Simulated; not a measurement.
# TaRu (P1): convergence with scf convergence dr2 threshold

Aim: find how far scf convergence dr2 threshold must go before the results for TaRu settle, at PBE. This setting moves, with any that are tied to it; all else stays.

All numbers are computed with an electronic-structure code; they aren't measurements. Logs are shortened: lines on timing, memory, paths and dates and some standing lists are left out, and cuts for length are marked.

## (1) The cell of the first run

The typed cell holds 2 atoms: a = 3.187 Å, b = 3.187 Å, c = 3.187 Å, α = 90.00°, β = 90.00°, γ = 90.00°.

The cell isn't the ideal one: atoms moved at random, drawn with an rms of 0.05 Å.

## (2) With scf convergence dr2 threshold 0.01

The input, input.yaml:

```yaml
crystal:
  lattice:
    - [3.187, 0.0, 0.0]
    - [0.0, 3.187, 0.0]
    - [0.0, 0.0, 3.187]
  atoms:
    - { symbol: Ta, position: [0.484248, 0.499521, 0.50697] }
    - { symbol: Ru, position: [-0.002346, -0.016601, 0.006169] }
hamiltonian:
  xc: pbe
  pseudopotentials: { kind: nc, accuracy: standard }
kpoints:
  mp_grid: { grid: [6, 6, 6] }
scf:
  occupations: { method: fermi_dirac, width: 0.1 }
  convergence: { dr2_threshold: 0.01 }
output:
  forces: true
  stress: true
  eigenvalues: true
```

Potentials or basis: PseudoDojo standard (PBE files).

Run with:

```bash
> dft run input.yaml --threads 2 --pin off --max-ram 5632MiB --backend cpu --events-out ev --progress --plain --runs-dir out
```

It took 23 s on 2 threads of Intel Xeon at 2.50GHz (Skylake/Cascade Lake), shared host; peak memory 0.44 GiB.

Results:

| Property | Result |
| --- | --- |
| Free energy | -4522.7239 eV |
| Pressure | -2.3 GPa |
| Largest force | 0.354 eV/Å |
| Band gap on the k mesh | none (metal or under the smearing width) |

## (3) With scf convergence dr2 threshold 0.001

input.yaml: that of step 2 with these lines changed.

```diff
@@ -15,3 +15,3 @@
   occupations: { method: fermi_dirac, width: 0.1 }
-  convergence: { dr2_threshold: 0.01 }
+  convergence: { dr2_threshold: 0.001 }
 output:
```

Potentials or basis: PseudoDojo standard (PBE files).

Run with:

```bash
> dft run input.yaml --threads 2 --pin off --max-ram 5632MiB --backend cpu --events-out ev --progress --plain --runs-dir out
```

Wall time 23 s (2 threads of Intel Xeon at 2.50GHz (Skylake/Cascade Lake), shared host); peak memory 0.44 GiB.

What came out:

```yaml
Free_energy: -4522.7244 eV
Pressure: -2.3 GPa
Largest_force: 0.350 eV/Å
Band_gap_on_the_k_mesh: none (metal or under the smearing width)
```

## (4) With scf convergence dr2 threshold 0.0001

input.yaml: that of step 3 with these lines changed.

```diff
@@ -15,3 +15,3 @@
   occupations: { method: fermi_dirac, width: 0.1 }
-  convergence: { dr2_threshold: 0.001 }
+  convergence: { dr2_threshold: 0.0001 }
 output:
```

Run with:

```bash
> dft run input.yaml --threads 2 --pin off --max-ram 5632MiB --backend cpu --events-out ev --progress --plain --runs-dir out
```

Wall time 24 s (2 threads of Intel Xeon at 2.50GHz (Skylake/Cascade Lake), shared host); peak memory 0.44 GiB.

Results:

| Property | Result |
| --- | --- |
| Free energy | -4522.7244 eV |
| Pressure | -2.3 GPa |
| Largest force | 0.350 eV/Å |
| Band gap on the k mesh | none (metal or under the smearing width) |

## (5) With scf convergence dr2 threshold 1e-05

input.yaml: that of step 4 with these lines changed.

```diff
@@ -15,3 +15,3 @@
   occupations: { method: fermi_dirac, width: 0.1 }
-  convergence: { dr2_threshold: 0.0001 }
+  convergence: { dr2_threshold: 1.0e-05 }
 output:
```

Run with:

```bash
> dft run input.yaml --threads 2 --pin off --max-ram 5632MiB --backend cpu --events-out ev --progress --plain --runs-dir out
```

Wall time 26 s (2 threads of Intel Xeon at 2.50GHz (Skylake/Cascade Lake), shared host); peak memory 0.44 GiB.

What came out:

```yaml
Free_energy: -4522.7244 eV
Pressure: -2.3 GPa
Largest_force: 0.349 eV/Å
Band_gap_on_the_k_mesh: none (metal or under the smearing width)
```

## (6) With scf convergence dr2 threshold 1e-06

input.yaml: that of step 5 with these lines changed.

```diff
@@ -15,3 +15,3 @@
   occupations: { method: fermi_dirac, width: 0.1 }
-  convergence: { dr2_threshold: 1.0e-05 }
+  convergence: { dr2_threshold: 1.0e-06 }
 output:
```

Potentials or basis: PseudoDojo standard (PBE files).

Run with:

```bash
> dft run input.yaml --threads 2 --pin off --max-ram 5632MiB --backend cpu --events-out ev --progress --plain --runs-dir out
```

Run time: 24 s. Hardware: 2 threads of Intel Xeon at 2.50GHz (Skylake/Cascade Lake), shared host; peak memory 0.44 GiB.

It converged, with:

```yaml
Free_energy: -4522.7244 eV
Pressure: -2.3 GPa
Largest_force: 0.349 eV/Å
Band_gap_on_the_k_mesh: none (metal or under the smearing width)
```

## (7) With scf convergence dr2 threshold 1e-07

input.yaml: that of step 6 with these lines changed.

```diff
@@ -15,3 +15,3 @@
   occupations: { method: fermi_dirac, width: 0.1 }
-  convergence: { dr2_threshold: 1.0e-06 }
+  convergence: { dr2_threshold: 1.0e-07 }
 output:
```

Run with:

```bash
> dft run input.yaml --threads 2 --pin off --max-ram 5632MiB --backend cpu --events-out ev --progress --plain --runs-dir out
```

Wall time 22 s (2 threads of Intel Xeon at 2.50GHz (Skylake/Cascade Lake), shared host); peak memory 0.44 GiB.

The run converged. Its results:

| Quantity | Value |
| --- | --- |
| Free energy | -4522.7244 eV |
| Pressure | -2.3 GPa |
| Largest force | 0.349 eV/Å |
| Band gap on the k mesh | none (metal or under the smearing width) |

## (8) With scf convergence dr2 threshold 1e-09

input.yaml: that of step 7 with these lines changed.

```diff
@@ -15,3 +15,3 @@
   occupations: { method: fermi_dirac, width: 0.1 }
-  convergence: { dr2_threshold: 1.0e-07 }
+  convergence: { dr2_threshold: 1.0e-09 }
 output:
```

Run with:

```bash
> dft run input.yaml --threads 2 --pin off --max-ram 5632MiB --backend cpu --events-out ev --progress --plain --runs-dir out
```

Run time: 25 s. Hardware: 2 threads of Intel Xeon at 2.50GHz (Skylake/Cascade Lake), shared host; peak memory 0.44 GiB.

Results (log left out):

* Free energy: -4522.7244 eV
* Pressure: -2.3 GPa
* Largest force: 0.349 eV/Å
* Band gap on the k mesh: none (metal or under the smearing width)

## (9) With scf convergence dr2 threshold 1e-11

input.yaml: that of step 8 with these lines changed.

```diff
@@ -15,3 +15,3 @@
   occupations: { method: fermi_dirac, width: 0.1 }
-  convergence: { dr2_threshold: 1.0e-09 }
+  convergence: { dr2_threshold: 1.0e-11 }
 output:
```

Potentials or basis: PseudoDojo standard (PBE files).

Run with:

```bash
> dft run input.yaml --threads 2 --pin off --max-ram 5632MiB --backend cpu --events-out ev --progress --plain --runs-dir out
```

Output:

```text
Warning: RAYON_NUM_THREADS=2 ignored (pool sized by the plan → 2); use --threads N
Engine: dft, x86_64-unknown-linux-gnu
Pseudopotentials: kind: nc
Pseudopotential: Ta, nc, valence charge 13, recommended cutoff 789.130201 eV (normal), Ta.nc.paw (PseudoDojo's, or run here from an input of PseudoDojo's; its table is named by hamiltonian.pseudopotentials.accuracy)
Pseudopotential: Ru, nc, valence charge 16, recommended cutoff 1142.878222 eV (normal), Ru.nc.paw (PseudoDojo's, or run here from an input of PseudoDojo's; its table is named by hamiltonian.pseudopotentials.accuracy)
Functional definition: PBE
  parameter kappa = 0.804
  parameter beta = 0.06672455060314922
  exchange = pbe_x(kappa = kappa, mu = beta*pi^2/3)
  correlation = pbe_c(beta = beta)
Crystal: 2 atoms, lattice volume = 32.370 Å³
Basis set: ecut = 1142.878222 eV, 2897 PW (Γ), exchange–correlation on 72×72×72 points (8 copies of the dense FFT grid, shifted against one another)
Bands: 19, of which v1, the nominal top of the filled ones, is band 15 counted from 1 (14 counted from 0)
Symmetry: 1 space group operations
Space group: P1 (ITA 1), of the structure as read, at distance tolerance 3.2e-5 Å
k-points: 112 of 216 (time reversal used)
Non-local potential: Ta, projectors of the file, l = 0: 2, l = 1: 2, l = 2: 2, l = 3: 2
Non-local potential: Ru, projectors of the file, l = 0: 2, l = 1: 2, l = 2: 2
Initial density: superposition of atomic densities (chi_scale 0.1, normalization cell, long waves kept (reshape's long-wave potential 0.00 eV rms))
Initial wavefunctions: pseudopotential atomic-orbital guess
Functional: x = pbe(κ = 0.804, μ = 0.2195149727645171), c = pbe(β = 0.06672455060314922)
SCF iter   1: F=—  HF=-4526.592403 eV  |F-HF|=—  |Δ(HF+E_count)|=         —  Δρ=2.41e-1  dr2=2.96e1  ethr=3.10e-3  ⟨swp⟩=5.9  Hψ=10233  notcnv=0
preconditioner: auto → none  [metal: Δε(μ)=0.009 eV  Ē_g=5.548 eV  σ=0.100 eV  W_gap=0.02  n_scr=6 (ndim 8)  ℏωp=23.5 eV  f_vac=0.000  D(μ)=1.51/eV (n_scr^D=18)  sad-step TF]
SCF iter   2: F=—  HF=-4523.787905 eV  |F-HF|=—  |Δ(HF+E_count)|=    2.80e0  Δρ=1.23e-1  dr2=8.12e0  ethr=3.10e-3  ⟨swp⟩=4.8  Hψ=5914  notcnv=0
SCF iter   3: F=—  HF=-4522.754406 eV  |F-HF|=—  |Δ(HF+E_count)|=    1.03e0  Δρ=2.87e-2  dr2=1.84e-1  ethr=3.10e-3  ⟨swp⟩=3.4  Hψ=4666  notcnv=0
SCF iter   4: F=—  HF=-4522.729480 eV  |F-HF|=—  |Δ(HF+E_count)|=   2.49e-2  Δρ=8.54e-3  dr2=1.36e-2  ethr=6.36e-4  ⟨swp⟩=2.2  Hψ=3697  notcnv=0
SCF iter   5: F=—  HF=-4522.724421 eV  |F-HF|=—  |Δ(HF+E_count)|=   5.06e-3  Δρ=2.26e-3  dr2=8.23e-4  ethr=4.70e-5  ⟨swp⟩=2.3  Hψ=3954  notcnv=0
SCF iter   6: F=—  HF=-4522.724410 eV  |F-HF|=—  |Δ(HF+E_count)|=   1.15e-5  Δρ=7.18e-4  dr2=5.51e-5  ethr=2.84e-6  ⟨swp⟩=1.9  Hψ=3130  notcnv=0
SCF iter   7: F=—  HF=-4522.724400 eV  |F-HF|=—  |Δ(HF+E_count)|=   9.73e-6  Δρ=3.57e-4  dr2=1.40e-5  ethr=1.90e-7  ⟨swp⟩=2.5  Hψ=3141  notcnv=0
SCF iter   8: F=—  HF=-4522.724406 eV  |F-HF|=—  |Δ(HF+E_count)|=   5.98e-6  Δρ=3.95e-5  dr2=5.18e-7  ethr=4.82e-8  ⟨swp⟩=2.5  Hψ=3507  notcnv=0
SCF iter   9: F=—  HF=-4522.724408 eV  |F-HF|=—  |Δ(HF+E_count)|=   1.90e-6  Δρ=6.90e-6  dr2=1.03e-8  ethr=1.79e-9  ⟨swp⟩=1.8  Hψ=2561  notcnv=0
SCF iter  10: F=—  HF=-4522.724408 eV  |F-HF|=—  |Δ(HF+E_count)|=   1.60e-9  Δρ=1.34e-6  dr2=5.98e-10  ethr=3.55e-11  ⟨swp⟩=2.1  Hψ=3841  notcnv=0
SCF iter  11: F=-4522.724408 eV  HF=-4522.724408 eV  |F-HF|=7.28e-12  |Δ(HF+E_count)|=  6.46e-11  Δρ=2.01e-7  dr2=9.58e-12  ethr=1.00e-12  ⟨swp⟩=6.2  Hψ=14480  notcnv=0
SCF 1 converged in 11 iterations: F = -4522.724408 eV  dr2 = 9.58e-12
SCF converged after 11 iterations
Free energy (F): -4522.724408 eV
Harris-Foulkes:  -4522.724408 eV  (|F-HF|=7.28e-12)
Internal energy: -4522.635607 eV  (E = F + TS)
E sigma→0 (E₀):  -4522.680007 eV
Entropy (-TS):   -0.088801 eV (-44.401 meV/atom)
Fermi energy:    21.006499 eV
--- Per-component energies (eV) ---
  E_band       = -188.479676
  E_kinetic    = 1352.029155
  E_local      = -2517.572214  (includes V_loc(G=0)·N_el)
  E_nonlocal   = 338.128773
  E_hartree    = 648.648747
  E_xc         = -866.915760
  E_vxc        = -658.362983  (∫ρ·V_xc dr)
  E_ewald      = -3476.954308
  E_smearing   = -0.088801  (= −TS)
  E_closure    = -0.000000  (closes the sum)
  Σ components = -4522.724408   (vs F -4522.724408, Δ=0.00e0)
--- Forces (eV/Å), atoms counted from 1 ---
  atom   1  Ta     0.22258746    -0.26869175    -0.01321128
  atom   2  Ru    -0.22258648     0.26869100     0.01321096
  max |Σ_I F_I| component: 9.77e-7 eV/Å
--- Stress (GPa, compression-positive) ---
       -2.344729      -0.104935      -0.005417
       -0.104935      -2.446432       0.006423
       -0.005417       0.006423      -2.136757
  P = ⅓ Tr σ = -2.3093 GPa (-23.093 kbar)
--- Band table (eV; the first three rows and the last of 112) ---
  k-point 0: bands = ["-52.1111", "-47.6489", "-22.0920", "-22.0913", "-22.0871", "-13.9670", "-13.9656", "-13.9648", "12.2853", "15.2578", "15.2695", "18.7096", "18.7364", "18.7366", "22.0238", "22.0553", "25.0319", "25.0331", "25.0738"]
  k-point 1: bands = ["-52.1090", "-47.6468", "-22.1138", "-22.0876", "-22.0828", "-14.0456", "-13.9670", "-13.9655", "12.8802", "15.5658", "15.6891", "18.6637", "18.6915", "18.9242", "21.3495", "22.2710", "23.5921", "23.6056", "24.6565"]
  k-point 2: bands = ["-52.1047", "-47.6426", "-22.1585", "-22.0790", "-22.0741", "-14.2039", "-13.9670", "-13.9651", "14.4168", "16.3990", "16.4813", "18.6483", "18.6536", "19.3673", "19.8928", "21.8208", "21.8479", "22.3499", "23.8393"]
  k-point 111: bands = ["-52.0897", "-47.6158", "-22.1661", "-22.1654", "-22.1610", "-14.2256", "-14.2242", "-14.2232", "17.3396", "17.3402", "17.3428", "18.1512", "18.1611", "18.1654", "20.7772", "20.7786", "25.2721", "25.2737", "27.9627"]
```

Wall time 27 s (2 threads of Intel Xeon at 2.50GHz (Skylake/Cascade Lake), shared host); peak memory 0.43 GiB.

What came out:

| Item | Value |
| --- | --- |
| Free energy | -4522.7244 eV |
| Pressure | -2.3 GPa |
| Largest force | 0.349 eV/Å |
| Band gap on the k mesh | none (metal or under the smearing width) |

## (10) Summary

```csv
scf convergence dr2 threshold,"energy less the tightest run, at zero smearing (meV/atom)",pressure (GPa),largest force (eV/Å),SCF cycles,CPU time (s),peak memory (GiB)
0.01,0.22,-2.28,0.354,5,45,0.44
0.001,0.01,-2.33,0.350,6,44,0.44
0.0001,0.01,-2.33,0.350,6,46,0.44
1e-05,0.00,-2.31,0.349,8,50,0.44
1e-06,0.00,-2.31,0.349,8,47,0.44
1e-07,0.00,-2.31,0.349,9,44,0.44
1e-09,0.00,-2.31,0.349,10,49,0.44
1e-11,0.00,-2.31,0.349,11,53,0.43
```

Against the tightest run, the energy stays within 1 meV/atom from 0.01 on; the pressure stays within 0.1 GPa from 0.01 on; the largest force stays within 0.005 eV/Å from 0.01 on. The tightest run that finished is the yardstick and may itself not be fully converged.
